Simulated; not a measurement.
# TiZnO3: structure and electronic properties, part 2 of 2

The task, for TiZnO3: find the equilibrium cell.

DFT PBE, scalar-relativistic, plane waves, PAW.

## Step 3: Full relaxation

Input file input.yaml:

```yaml
crystal:
  lattice:
    - [2.5646001296, 1.4806725752, 4.6946236358]
    - [-2.5646001296, 1.4806725752, 4.6946236358]
    - [0.0, -2.9613451504, 4.6946236358]
  atoms:
    - { symbol: Ti, position: [0.145602, 0.145602, 0.145602] }
    - { symbol: Ti, position: [0.854398, 0.854398, 0.854398] }
    - { symbol: Zn, position: [0.360676, 0.360676, 0.360676] }
    - { symbol: Zn, position: [0.639324, 0.639324, 0.639324] }
    - { symbol: O, position: [0.436772, 0.77646, 0.0505] }
    - { symbol: O, position: [0.0505, 0.436772, 0.77646] }
    - { symbol: O, position: [0.77646, 0.0505, 0.436772] }
    - { symbol: O, position: [0.563228, 0.22354, 0.9495] }
    - { symbol: O, position: [0.22354, 0.9495, 0.563228] }
    - { symbol: O, position: [0.9495, 0.563228, 0.22354] }
basis:
  ecutwfc: 420
kpoints:
  mp_grid: { grid: [6, 6, 6] }
hamiltonian:
  xc: pbe
scf:
  occupations: { method: gaussian, width: 0.02 }
output:
  forces: true
  stress: true
  eigenvalues: true
relax:
  adjacent_minimum: "off"
  f_tol: 0.005
  max_steps: 80
  cell: { stress_tol: 0.05 }
```

The run is started by

```bash
dft run input.yaml --threads 4 --pin off --max-ram 10240MiB --backend cpu --events-out ev --progress --plain --runs-dir out
```

What it wrote:

```text
Warning: RAYON_NUM_THREADS=4 ignored (pool sized by the plan → 4); use --threads N
Engine: dft, x86_64-unknown-linux-gnu
Pseudopotentials: kind: paw
Pseudopotential: Ti, paw, valence charge 12, recommended cutoff 420 eV (normal), Ti.paw
Pseudopotential: Zn, paw, valence charge 12, recommended cutoff 420 eV (normal), Zn.paw
Pseudopotential: O, paw, valence charge 6, recommended cutoff 420 eV (normal), O.paw
Functional definition: PBE
  parameter kappa = 0.804
  parameter beta = 0.06672455060314922
  exchange = pbe_x(kappa = kappa, mu = beta*pi^2/3)
  correlation = pbe_c(beta = beta)
Crystal: 10 atoms, lattice volume = 106.962 Å³
Basis set: ecut = 420 eV, 2109 PW (Γ), exchange–correlation on 80×80×80 points (8 copies of the dense FFT grid, shifted against one another)
Bands: 52, of which v1, the nominal top of the filled ones, is band 42 counted from 1 (41 counted from 0)
Symmetry: 6 space group operations
Space group: R-3 (ITA 148), of the structure as read, at distance tolerance 4.7e-5 Å
k-points: 40 of 216
Non-local potential: Ti, projectors of the file, l = 0: 3, l = 1: 2, l = 2: 3, l = 3: 1
Non-local potential: Zn, projectors of the file, l = 0: 2, l = 1: 2, l = 2: 3, l = 3: 1
Non-local potential: O, projectors of the file, l = 0: 2, l = 1: 2, l = 2: 1
PAW form: soft (Blöchl's): semilocal exchange-correlation on the pseudo side does not see the compensation charge
PAW one-centre angular grid: Ti, 590 points (default); XC on 64 Gauss nodes
PAW one-centre angular grid: Zn, 590 points (default); XC on 64 Gauss nodes
PAW one-centre angular grid: O, 110 points (default); XC on 64 Gauss nodes
Initial density: superposition of atomic densities (neutral atoms: chi_scale 0, normalization atom), corrected by the library's trained network
Initial wavefunctions: pseudopotential atomic-orbital guess
Functional: x = pbe(κ = 0.804, μ = 0.2195149727645171), c = pbe(β = 0.06672455060314922)
SCF iter   1: F=—  HF=-15050.946282 eV  |F-HF|=—  |Δ(HF+E_count)|=         —  Δρ=3.30e-3  dr2=1.03e-2  ethr=1.77e-3  ⟨swp⟩=6.2  Hψ=8260  notcnv=0
preconditioner: auto → Resta (q_TF=auto, 2.621 Å⁻¹)  ε∞=10.0  [insulator: Δε(μ)=3.055 eV  Ē_g=9.890 eV  σ=0.020 eV  W_gap=1.00  n_scr=26 (ndim 8)  ℏωp=29.6 eV  f_vac=0.017  D(μ)=0.00/eV (n_scr^D=0)  ε∞_Penn≈10.0]
SCF iter   2: F=—  HF=-15050.946513 eV  |F-HF|=—  |Δ(HF+E_count)|=   2.30e-4  Δρ=1.86e-3  dr2=2.98e-3  ethr=1.22e-5  ⟨swp⟩=3.0  Hψ=4322  notcnv=0  defer=159
SCF iter   3: F=—  HF=-15050.946443 eV  |F-HF|=—  |Δ(HF+E_count)|=   7.01e-5  Δρ=8.78e-4  dr2=4.69e-4  ethr=3.54e-6  ⟨swp⟩=2.0  Hψ=2892  notcnv=0  defer=159
SCF iter   4: F=—  HF=-15050.946812 eV  |F-HF|=—  |Δ(HF+E_count)|=   3.70e-4  Δρ=1.49e-4  dr2=4.07e-5  ethr=5.58e-7  ⟨swp⟩=2.0  Hψ=3031  notcnv=0  defer=159
SCF iter   5: F=—  HF=-15050.946817 eV  |F-HF|=—  |Δ(HF+E_count)|=   4.26e-6  Δρ=8.18e-5  dr2=8.05e-6  ethr=4.84e-8  ⟨swp⟩=2.0  Hψ=3057  notcnv=0  defer=159
SCF iter   6: F=—  HF=-15050.946821 eV  |F-HF|=—  |Δ(HF+E_count)|=   4.53e-6  Δρ=6.20e-5  dr2=2.70e-6  ethr=9.58e-9  ⟨swp⟩=2.0  Hψ=3041  notcnv=0  defer=159
SCF iter   7: F=—  HF=-15050.946820 eV  |F-HF|=—  |Δ(HF+E_count)|=   1.14e-6  Δρ=1.68e-5  dr2=3.25e-7  ethr=3.22e-9  ⟨swp⟩=2.0  Hψ=3041  notcnv=0  defer=159
SCF iter   8: F=-15050.946820 eV  HF=-15050.946820 eV  |F-HF|=1.55e-8  |Δ(HF+E_count)|=   2.35e-7  Δρ=4.84e-6  dr2=3.44e-8  ethr=1.19e-10  ⟨swp⟩=8.2  Hψ=8091  notcnv=0
SCF 1 converged in 8 iterations: F = -15050.946820 eV  dr2 = 3.44e-8
relax step   1: F+E_penalty+E_count = -15050.94682028 eV  Δ(F+E_penalty+E_count) = +0.000e0 eV  max|allowed force component| = 6.082e-2 eV/Å  Δτ_max = 0.0000 Å  P = -1.196 GPa  Ω = 106.962 Å³  (8 SCF iters, dr2 threshold 1.00e-7 eV, accepted)
Crystal: 10 atoms, lattice volume = 106.573 Å³
Basis set: ecut = 420 eV, 2097 PW (Γ), exchange–correlation on 80×80×80 points (8 copies of the dense FFT grid, shifted against one another)
Initial density: handed on by an earlier stage of this run
Initial wavefunctions: those handed on with the density
iter 1 solved again at ethr=4.79e-7 eV; its pass at ethr=3.10e-3 eV (dr2=4.02e-4 eV) is discarded
SCF iter   1: F=—  HF=-15050.951139 eV  |F-HF|=—  |Δ(HF+E_count)|=         —  Δρ=5.87e-4  dr2=3.78e-4  ethr=4.79e-7  ⟨swp⟩=2.1  Hψ=8914  notcnv=0
preconditioner: auto → Resta (q_TF=auto, 2.622 Å⁻¹)  ε∞=9.9  [insulator: Δε(μ)=3.112 eV  Ē_g=9.953 eV  σ=0.020 eV  W_gap=1.00  n_scr=26 (ndim 8)  ℏωp=29.7 eV  f_vac=0.018  D(μ)=0.00/eV (n_scr^D=0)  ε∞_Penn≈9.9]
SCF iter   2: F=—  HF=-15050.951038 eV  |F-HF|=—  |Δ(HF+E_count)|=   1.00e-4  Δρ=2.28e-4  dr2=9.62e-5  ethr=4.50e-7  ⟨swp⟩=2.0  Hψ=3181  notcnv=0
SCF iter   3: F=—  HF=-15050.951023 eV  |F-HF|=—  |Δ(HF+E_count)|=   1.52e-5  Δρ=1.59e-4  dr2=2.66e-5  ethr=1.15e-7  ⟨swp⟩=3.0  Hψ=3816  notcnv=0
SCF iter   4: F=—  HF=-15050.951019 eV  |F-HF|=—  |Δ(HF+E_count)|=   4.21e-6  Δρ=5.63e-5  dr2=4.02e-6  ethr=3.17e-8  ⟨swp⟩=2.1  Hψ=3103  notcnv=0
SCF iter   5: F=-15050.951020 eV  HF=-15050.951020 eV  |F-HF|=1.99e-7  |Δ(HF+E_count)|=   8.01e-7  Δρ=1.81e-5  dr2=3.86e-7  ethr=1.19e-9  ⟨swp⟩=5.3  Hψ=8035  notcnv=0
SCF 2 converged in 5 iterations: F = -15050.951020 eV  dr2 = 3.86e-7
relax step   2: F+E_penalty+E_count = -15050.95102006 eV  Δ(F+E_penalty+E_count) = -4.200e-3 eV  max|allowed force component| = 3.385e-2 eV/Å  Δτ_max = 0.0013 Å  P = -0.374 GPa  Ω = 106.573 Å³  energy of the carried Pulay correction = +1.810e-3 eV  (5 SCF iters, dr2 threshold 1.00e-6 eV, accepted)
Crystal: 10 atoms, lattice volume = 106.389 Å³
iter 1 solved again at ethr=1.81e-7 eV; its pass at ethr=3.10e-3 eV (dr2=1.52e-4 eV) is discarded
SCF iter   1: F=—  HF=-15050.952369 eV  |F-HF|=—  |Δ(HF+E_count)|=         —  Δρ=4.04e-4  dr2=1.47e-4  ethr=1.81e-7  ⟨swp⟩=2.0  Hψ=8847  notcnv=0
preconditioner: auto → Resta (q_TF=auto, 2.623 Å⁻¹)  ε∞=9.9  [insulator: Δε(μ)=3.122 eV  Ē_g=9.971 eV  σ=0.020 eV  W_gap=1.00  n_scr=26 (ndim 8)  ℏωp=29.7 eV  f_vac=0.018  D(μ)=0.00/eV (n_scr^D=0)  ε∞_Penn≈9.9]
SCF iter   2: F=—  HF=-15050.952324 eV  |F-HF|=—  |Δ(HF+E_count)|=   4.52e-5  Δρ=1.82e-4  dr2=3.57e-5  ethr=1.75e-7  ⟨swp⟩=3.0  Hψ=3547  notcnv=0
SCF iter   3: F=—  HF=-15050.952317 eV  |F-HF|=—  |Δ(HF+E_count)|=   7.51e-6  Δρ=6.50e-5  dr2=4.48e-6  ethr=4.25e-8  ⟨swp⟩=2.1  Hψ=2992  notcnv=0
SCF iter   4: F=—  HF=-15050.952317 eV  |F-HF|=—  |Δ(HF+E_count)|=   7.94e-8  Δρ=3.81e-5  dr2=1.75e-6  ethr=5.34e-9  ⟨swp⟩=2.0  Hψ=3202  notcnv=0
SCF iter   5: F=-15050.952317 eV  HF=-15050.952317 eV  |F-HF|=6.67e-8  |Δ(HF+E_count)|=   1.10e-7  Δρ=1.43e-5  dr2=2.20e-7  ethr=6.05e-10  ⟨swp⟩=3.0  Hψ=7021  notcnv=0
SCF 3 converged in 5 iterations: F = -15050.952317 eV  dr2 = 2.20e-7
relax step   3: F+E_penalty+E_count = -15050.95231698 eV  Δ(F+E_penalty+E_count) = -1.297e-3 eV  max|allowed force component| = 2.361e-2 eV/Å  Δτ_max = 0.0018 Å  P = +0.025 GPa  Ω = 106.389 Å³  energy of the carried Pulay correction = +2.665e-3 eV  (5 SCF iters, dr2 threshold 5.08e-7 eV, accepted)
Crystal: 10 atoms, lattice volume = 106.408 Å³
iter 1 solved again at ethr=2.28e-7 eV; its pass at ethr=3.10e-3 eV (dr2=1.91e-4 eV) is discarded
SCF iter   1: F=—  HF=-15050.952445 eV  |F-HF|=—  |Δ(HF+E_count)|=         —  Δρ=5.96e-4  dr2=1.96e-4  ethr=2.28e-7  ⟨swp⟩=1.7  Hψ=7001  notcnv=0
preconditioner: auto → Resta (q_TF=auto, 2.623 Å⁻¹)  ε∞=9.9  [insulator: Δε(μ)=3.125 eV  Ē_g=9.973 eV  σ=0.020 eV  W_gap=1.00  n_scr=26 (ndim 8)  ℏωp=29.7 eV  f_vac=0.018  D(μ)=0.00/eV (n_scr^D=0)  ε∞_Penn≈9.9]
SCF iter   2: F=—  HF=-15050.952380 eV  |F-HF|=—  |Δ(HF+E_count)|=   6.48e-5  Δρ=2.94e-4  dr2=4.96e-5  ethr=2.28e-7  ⟨swp⟩=2.0  Hψ=2443  notcnv=0
SCF iter   3: F=—  HF=-15050.952359 eV  |F-HF|=—  |Δ(HF+E_count)|=   2.06e-5  Δρ=1.05e-4  dr2=1.17e-5  ethr=5.90e-8  ⟨swp⟩=2.0  Hψ=3194  notcnv=0
SCF iter   4: F=—  HF=-15050.952349 eV  |F-HF|=—  |Δ(HF+E_count)|=   1.02e-5  Δρ=2.08e-5  dr2=3.71e-7  ethr=1.39e-8  ⟨swp⟩=2.7  Hψ=3884  notcnv=0
SCF iter   5: F=-15050.952350 eV  HF=-15050.952350 eV  |F-HF|=2.34e-8  |Δ(HF+E_count)|=   3.40e-7  Δρ=6.42e-6  dr2=3.34e-8  ethr=4.15e-11  ⟨swp⟩=3.0  Hψ=8546  notcnv=0
SCF 4 converged in 5 iterations: F = -15050.952350 eV  dr2 = 3.34e-8
relax step   4: F+E_penalty+E_count = -15050.95234963 eV  Δ(F+E_penalty+E_count) = -3.264e-5 eV  max|allowed force component| = 1.010e-2 eV/Å  Δτ_max = 0.0034 Å  P = +0.016 GPa  Ω = 106.408 Å³  energy of the carried Pulay correction = +2.577e-3 eV  (5 SCF iters, dr2 threshold 3.48e-8 eV, accepted)
Crystal: 10 atoms, lattice volume = 106.409 Å³
iter 1 solved again at ethr=5.37e-8 eV; its pass at ethr=3.10e-3 eV (dr2=4.51e-5 eV) is discarded
SCF iter   1: F=—  HF=-15050.952411 eV  |F-HF|=—  |Δ(HF+E_count)|=         —  Δρ=2.84e-4  dr2=4.54e-5  ethr=5.37e-8  ⟨swp⟩=2.0  Hψ=8745  notcnv=0
preconditioner: auto → Resta (q_TF=auto, 2.623 Å⁻¹)  ε∞=9.9  [insulator: Δε(μ)=3.126 eV  Ē_g=9.973 eV  σ=0.020 eV  W_gap=1.00  n_scr=26 (ndim 8)  ℏωp=29.7 eV  f_vac=0.018  D(μ)=0.00/eV (n_scr^D=0)  ε∞_Penn≈9.9]
SCF iter   2: F=—  HF=-15050.952398 eV  |F-HF|=—  |Δ(HF+E_count)|=   1.27e-5  Δρ=1.40e-4  dr2=1.17e-5  ethr=5.37e-8  ⟨swp⟩=2.0  Hψ=2473  notcnv=0
SCF iter   3: F=—  HF=-15050.952388 eV  |F-HF|=—  |Δ(HF+E_count)|=   1.01e-5  Δρ=7.19e-5  dr2=5.74e-6  ethr=1.40e-8  ⟨swp⟩=2.0  Hψ=3194  notcnv=0
SCF iter   4: F=—  HF=-15050.952387 eV  |F-HF|=—  |Δ(HF+E_count)|=   6.25e-7  Δρ=1.31e-5  dr2=1.97e-7  ethr=6.83e-9  ⟨swp⟩=2.7  Hψ=3631  notcnv=0
SCF iter   5: F=—  HF=-15050.952387 eV  |F-HF|=—  |Δ(HF+E_count)|=   6.37e-8  Δρ=2.98e-6  dr2=1.40e-8  ethr=2.34e-10  ⟨swp⟩=2.0  Hψ=3116  notcnv=0
SCF iter   6: F=-15050.952387 eV  HF=-15050.952387 eV  |F-HF|=4.75e-10  |Δ(HF+E_count)|=  3.64e-10  Δρ=1.14e-6  dr2=1.59e-9  ethr=7.58e-12  ⟨swp⟩=4.0  Hψ=6837  notcnv=0
SCF 5 converged in 6 iterations: F = -15050.952387 eV  dr2 = 1.59e-9
relax step   5: F+E_penalty+E_count = -15050.95238743 eV  Δ(F+E_penalty+E_count) = -3.780e-5 eV  max|allowed force component| = 4.843e-3 eV/Å  Δτ_max = 0.0016 Å  P = +0.012 GPa  Ω = 106.409 Å³  energy of the carried Pulay correction = +2.573e-3 eV  (6 SCF iters, dr2 threshold 6.37e-9 eV, accepted)
Initial wavefunctions: pseudopotential atomic-orbital guess (no wavefunctions were taken with the density)
iter 1 solved again at ethr=5.87e-8 eV; its pass at ethr=3.10e-3 eV (dr2=4.93e-5 eV) is discarded
SCF iter   1: F=—  HF=-15050.949991 eV  |F-HF|=—  |Δ(HF+E_count)|=         —  Δρ=4.44e-5  dr2=3.38e-7  ethr=5.87e-8  ⟨swp⟩=3.0  Hψ=12990  notcnv=0
preconditioner: auto → Resta (q_TF=auto, 2.623 Å⁻¹)  ε∞=9.9  [insulator: Δε(μ)=3.127 eV  Ē_g=9.974 eV  σ=0.020 eV  W_gap=1.00  n_scr=26 (ndim 8)  ℏωp=29.7 eV  f_vac=0.018  D(μ)=0.00/eV (n_scr^D=0)  ε∞_Penn≈9.9]
SCF iter   2: F=—  HF=-15050.949986 eV  |F-HF|=—  |Δ(HF+E_count)|=   4.53e-6  Δρ=2.47e-5  dr2=2.03e-7  ethr=4.02e-10  ⟨swp⟩=2.0  Hψ=3448  notcnv=0
SCF iter   3: F=—  HF=-15050.949986 eV  |F-HF|=—  |Δ(HF+E_count)|=   9.94e-8  Δρ=1.10e-5  dr2=3.17e-8  ethr=2.42e-10  ⟨swp⟩=2.0  Hψ=2772  notcnv=0
SCF iter   4: F=—  HF=-15050.949986 eV  |F-HF|=—  |Δ(HF+E_count)|=   2.28e-8  Δρ=1.49e-6  dr2=1.67e-9  ethr=3.77e-11  ⟨swp⟩=2.0  Hψ=3440  notcnv=0
SCF iter   5: F=—  HF=-15050.949986 eV  |F-HF|=—  |Δ(HF+E_count)|=  4.00e-11  Δρ=6.81e-7  dr2=6.40e-10  ethr=1.99e-12  ⟨swp⟩=2.0  Hψ=3248  notcnv=0
SCF iter   6: F=-15050.949986 eV  HF=-15050.949986 eV  |F-HF|=3.64e-11  |Δ(HF+E_count)|=  3.64e-12  Δρ=2.67e-7  dr2=7.09e-11  ethr=1.00e-12  ⟨swp⟩=3.1  Hψ=7623  notcnv=0
SCF 6 converged in 6 iterations: F = -15050.949986 eV  dr2 = 7.09e-11
relax step   6: F+E_penalty+E_count = -15050.94998645 eV  Δ(F+E_penalty+E_count) = +2.401e-3 eV  max|allowed force component| = 4.901e-3 eV/Å  Δτ_max = 0.0000 Å  P = -0.027 GPa  Ω = 106.409 Å³  stress off target by 3.77e-2 GPa  SCF on the basis re-selected at this cell (its energy is not comparable with the rows above)  (6 SCF iters)
basis re-selected at this cell: Δ(F+E_penalty+E_count) = +2.401e-3 eV, ΔP = -0.039 GPa vs the last step (what re-selecting the basis moved, of the pressure what is left beyond the Pulay correction that the steps carried, after the strain that the cell walked since its last selection, with what the two solves' SCF thresholds leave and, on support functions, any second-order correction that the steps lacked; it is no measure of the basis error at this ecutwfc). This SCF's stress stands 3.77e-2 GPa from its target on what of the cell is left free (relax.cell.stress_tol is 5.00e-2 GPa) and its largest allowed force component is 4.90e-3 eV/Å (relax.f_tol is 5.00e-3 eV/Å): within both
SCF converged after 6 iterations
Free energy (F): -15050.949986 eV
Harris-Foulkes:  -15050.949986 eV  (|F-HF|=3.64e-11)
Internal energy: -15050.949986 eV  (E = F + TS)
E sigma→0 (E₀):  -15050.949986 eV
Fermi energy:    9.812657 eV
--- Per-component energies (eV) ---
  E_band       = -279.879052
  E_kinetic    = 1857.244761
  E_local      = -6796.460431  (includes V_loc(G=0)·N_el)
  E_nonlocal   = 1535.926810
  E_hartree    = 2699.539951
  E_xc         = -911.439241
  E_vxc        = -912.403226  (∫ρ·V_xc dr)
  E_paw        = -6707.002423  (= ΣΔE_a)
  E_vpaw       = -1363.280758  (= ΣTr[D̂ρ^β])
  E_aug_tail   = 0.014003  (compensation charges beyond the density's cutoff)
  E_ewald      = -6728.773416
  E_smearing   = -0.000000  (= −TS)
  E_closure    = -0.000000  (closes the sum)
  Σ components = -15050.949986   (vs F -15050.949986, Δ=0.00e0)
--- Forces (eV/Å), atoms counted from 1 ---
  atom   1  Ti     0.00000000     0.00000000     0.00490071
  atom   2  Ti    -0.00000000    -0.00000000    -0.00490071
  atom   3  Zn    -0.00000000    -0.00000000     0.00172766
  atom   4  Zn     0.00000000     0.00000000    -0.00172766
  atom   5  O      0.00208485     0.00149433    -0.00019597
  atom   6  O     -0.00233655     0.00105837    -0.00019597
  atom   7  O      0.00025170    -0.00255270    -0.00019597
  atom   8  O     -0.00208485    -0.00149433     0.00019597
  atom   9  O     -0.00025170     0.00255270     0.00019597
  atom  10  O      0.00233655    -0.00105837     0.00019597
  max |Σ_I F_I| component: 1.17e-17 eV/Å
--- Stress (GPa, compression-positive) ---
       -0.037743       0.000000      -0.000000
       -0.000000      -0.037743      -0.000000
       -0.000000       0.000000      -0.004085
  P = ⅓ Tr σ = -0.0265 GPa (-0.265 kbar)
--- Band table (eV; the first three rows and the last of 40) ---
  k-point 0: bands = ["-47.8108", "-47.7632", "-24.2188", "-24.2188", "-24.0853", "-24.0051", "-23.9888", "-23.9888", "-9.3439", "-7.9889", "-7.9889", "-7.8474", "-7.7937", "-7.7937", "2.8275", "3.4137", "3.4137", "3.4286", "3.4286", "3.8106", "3.9151", "3.9151", "3.9294", "3.9294", "4.1572", "4.7412", "4.9586", "4.9586", "5.4218", "5.4218", "5.4664", "5.9066", "5.9066", "6.2017", "6.4109", "6.8764", "6.8764", "7.8076", "7.8076", "7.8215", "8.1194", "8.1194", "11.6744", "12.1081", "12.1081", "12.1323", "12.3104", "12.3104", "13.0141", "14.3882", "14.3882", "14.6972"]
  k-point 1: bands = ["-47.8080", "-47.7660", "-24.2250", "-24.2112", "-24.0774", "-24.0258", "-23.9877", "-23.9794", "-9.2376", "-8.0372", "-8.0050", "-7.9072", "-7.8282", "-7.7578", "2.8797", "3.3896", "3.4156", "3.4727", "3.5363", "3.6272", "3.8286", "3.8994", "3.9652", "4.0077", "4.1597", "4.5588", "4.6624", "5.1044", "5.2259", "5.4724", "5.7115", "5.8869", "5.9833", "6.4133", "6.7083", "6.8993", "7.0684", "7.3692", "7.6813", "7.9041", "7.9715", "8.2015", "11.5954", "11.9049", "12.1085", "12.2362", "12.3106", "12.3181", "13.4832", "14.2490", "14.3835", "14.6196"]
  k-point 2: bands = ["-47.8008", "-47.7733", "-24.2364", "-24.1925", "-24.0622", "-24.0560", "-23.9925", "-23.9690", "-8.9529", "-8.1678", "-8.1152", "-8.0047", "-7.8320", "-7.7349", "2.9923", "3.3230", "3.4341", "3.4927", "3.5202", "3.6457", "3.8120", "3.8935", "3.9537", "4.0314", "4.1350", "4.3790", "4.4542", "5.0253", "5.2837", "5.5852", "5.6573", "5.9035", "6.2180", "6.4233", "6.7755", "7.1019", "7.2226", "7.3741", "7.5779", "7.8669", "7.9440", "8.1342", "11.4983", "11.6683", "11.9904", "12.1696", "12.3900", "12.4578", "13.9442", "14.2036", "14.3156", "14.6013"]
  k-point 39: bands = ["-47.8106", "-47.7634", "-24.2195", "-24.2195", "-24.0906", "-24.0014", "-23.9882", "-23.9882", "-8.8629", "-8.4325", "-7.9680", "-7.9680", "-7.8129", "-7.8129", "3.5075", "3.5075", "3.5152", "3.5944", "3.5944", "3.5983", "3.7640", "3.7640", "3.7927", "3.7927", "4.5581", "4.6701", "5.0132", "5.0132", "5.4824", "5.4824", "5.5571", "5.6050", "6.1147", "6.1147", "6.5987", "6.5987", "6.7158", "6.7167", "7.8092", "7.8092", "8.0173", "8.0173", "11.6840", "12.0142", "12.0142", "12.1035", "12.4330", "12.4330", "14.2569", "14.2569", "14.6125", "14.6125"]
--- Relaxed structure (5 steps of the walk, 5 accepted, 1 SCFs on fresh bases) ---
  F+E_penalty+E_count = -15050.94998645 eV   max|allowed force component| = 4.901e-3 eV/Å   (the final SCF, on the basis selected at the relaxed cell)
  cell:  # Å, volume = 106.4091 Å³
    - [2.5599679519933534, 1.4779981862001779, 4.68726193439312]
    - [-2.5599679519933534, 1.4779981862001779, 4.68726193439312]
    - [3.694803081586716e-18, -2.9559963724003553, 4.68726193439312]
  atoms:
    - { symbol: Ti, position: [0.145541868858859, 0.145541868858859, 0.145541868858859] }
    - { symbol: Ti, position: [0.854458131141141, 0.854458131141141, 0.8544581311411409] }
    - { symbol: Zn, position: [0.36121797925151133, 0.36121797925151133, 0.36121797925151133] }
    - { symbol: Zn, position: [0.6387820207484889, 0.6387820207484889, 0.6387820207484888] }
    - { symbol: O, position: [0.4363201041540944, 0.7766458395242544, 0.05103468552473156] }
    - { symbol: O, position: [0.05103468552473173, 0.4363201041540945, 0.7766458395242544] }
    - { symbol: O, position: [0.7766458395242544, 0.051034685524731616, 0.4363201041540944] }
    - { symbol: O, position: [0.5636798958459054, 0.22335416047574563, 0.9489653144752683] }
    - { symbol: O, position: [0.2233541604757457, 0.9489653144752683, 0.5636798958459054] }
    - { symbol: O, position: [0.9489653144752683, 0.5636798958459055, 0.22335416047574552] }
```

It took 47 s on 4 threads of Intel Xeon at 2.50GHz (Skylake/Cascade Lake), shared host; peak memory 0.64 GiB.

Relaxation path:

| step | E - E(step 1) (eV/cell) | largest force component (eV/Å) | pressure (GPa) | volume (Å³) |
| --- | --- | --- | --- | --- |
| 1 | 0.0000 | 0.0608 | -1.20 | 106.96 |
| 2 | -0.0042 | 0.0338 | -0.37 | 106.57 |
| 3 | -0.0055 | 0.0236 | 0.03 | 106.39 |
| 4 | -0.0055 | 0.0101 | 0.02 | 106.41 |
| 5 | -0.0056 | 0.0048 | 0.01 | 106.41 |
| 6 | -0.0032 | 0.0049 | -0.03 | 106.41 |

Step 1 is the start. Step 6 repeats the geometry before it on a plane-wave basis chosen anew for that cell, so its energy need not be comparable with the rows above.

Lengths and angles in the start's conventional setting:

|  | before | after | change |
| --- | --- | --- | --- |
| a (Å) | 5.129 | 5.120 | -0.2 % |
| b (Å) | 5.129 | 5.120 | -0.2 % |
| c (Å) | 14.084 | 14.062 | -0.2 % |
| volume (Å³/atom) | 10.70 | 10.64 | -0.5 % |
| shortest distance (Å) | 1.886 | 1.880 | -0.3 % |
| space group (0.01 Å) | R-3 | R-3 | same |

Forces and stress were held to the start's 6 operations: a distortion of lower symmetry was not tested.

## Step 4: What came out

The summary covers parts 1 to 2. Changes of volume or cell count from the first structure of part 1.

| quantity | value |
| --- | --- |
| relaxed cell (conventional) | a = 5.120 Å, b = 5.120 Å, c = 14.062 Å, α = 90.00°, β = 90.00°, γ = 120.00° |
| space group (0.01 Å) | R-3 (No. 148) |
| volume | 10.64 Å³/atom |
| formation energy (elements from runs with the same settings, not shown) | -2.37 eV/atom |

What this shows: The relaxed volume is 0.5 % smaller than at the start. Measured lattice constant a of TiZnO3: 5.0796 Å (a printed reference work, textbook). This calculation gives 5.120 Å (+0.8 %). A measured lattice constant c of TiZnO3 is 13.9328 Å (a printed reference work, textbook); the calculated 14.062 Å misses it by +0.9 %. That is the cell relaxed with PBE, without thermal expansion or zero-point motion.
